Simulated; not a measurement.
YbNi2:

```
CELL_PARAMETERS angstrom
0.00000 3.54950 3.54950
3.54950 0.00000 3.54950
3.54950 3.54950 0.00000
ATOMIC_POSITIONS crystal
Yb 0.75000 0.75000 0.75000
Yb 0.50000 0.50000 0.50000
Ni 0.12500 0.62500 0.12500
Ni 0.12500 0.12500 0.62500
Ni 0.62500 0.12500 0.12500
Ni 0.12500 0.12500 0.12500
```

Base run:

| Item | Value |
| --- | --- |
| Program | unnamed code |
| Functional | PBE |
| Potentials or basis | built-in PAW |
| Cutoff | 420 eV (not typed: the program's choice for these potentials) |
| k mesh | 9 × 9 × 9 |
| Occupations | fermi-dirac, width 0.05 eV |
| Spin | collinear spin, ferromagnetic start |
| Starting moments | [1.0, 1.0, 1.0, 1.0, 1.0, 1.0] μB |

Its results: band gap on the k mesh none (metal or under the smearing width); pressure 2.0 GPa; net moment 0.17 μB per cell.

Question: The run is repeated on the same cell with these changes: k mesh from 9 × 9 × 9 to 7 × 7 × 7. What comes out?

Answer: Band gap on the k mesh none (metal or under the smearing width); pressure 2.0 GPa; net moment 0.00 μB per cell.

Caveats: spin-orbit coupling is left out, which moves the levels of the heavy elements; without U or exact exchange the f levels are misplaced, which can close gaps and shift moments and volumes; the starting moments weren't kept.

Wall-clock times with 6 atoms in the input: PBE band structure, 30 s; PBE single point, 35 s. They ran on 2 threads of Intel Xeon 6975P-C (Granite Rapids). The times give a sense of scale, and aren't a controlled comparison. The hosts were shared with other jobs. The program was a development build.
